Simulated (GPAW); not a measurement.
InPd:

```
CELL_PARAMETERS angstrom
3.27188 0.00000 0.00000
0.00000 3.27188 0.00000
0.00000 0.00000 3.27188
ATOMIC_POSITIONS crystal
In 0.00000 0.00000 0.00000
Pd 0.50000 0.50000 0.50000
```

The cell comes from a database or a generator and needn't be the stable form of this composition.

```yaml
Program: GPAW 26.7.0
Task: relaxation of cell and atoms
Functional: PBEsol
Potentials_or_basis: PAW data sets generated in the run's folder for this functional
Cutoff: 600 eV
Basis: pw
k_mesh: 8 × 8 × 8
Occupations: fermi-dirac, width 0.05 eV
Spin: no spin polarisation
```

At the start: pressure -3.1 GPa; volume 17.51 Å³/atom.

Task: How do energy, volume and symmetry change on relaxing?

Result: Over 3 steps the energy falls by 4.1 meV/atom and the volume is 17.08 Å³/atom (-2.5 %); space group Pm-3m (No. 221, to 0.05 Å).

The path:
| step | energy change (eV) | largest force (eV/Å) | pressure (GPa) | volume (Å³) |
| --- | --- | --- | --- | --- |
| 1 | 0.0000 | 0.0000 | -3.14 | 35.03 |
| 2 | -0.0042 | 0.0000 | -2.23 | 34.77 |
| 3 | -0.0082 | 0.0000 | 0.11 | 34.16 |

Final structure:
```xyz
2
Lattice="3.2448 0.0000 0.0000 0.0000 3.2448 0.0000 0.0000 0.0000 3.2448" Properties=species:S:1:pos:R:3 pbc="T T T"
In    0.0000    0.0000    0.0000
Pd    1.6224    1.6224    1.6224
```

Caveat: the real-space grid changes only in steps as the cell moves.

Run time: the PBEsol cell relaxation behind this (2 atoms in its input) took 52 s of wall time on one thread of Arm Neoverse V1. The host was shared with other jobs.
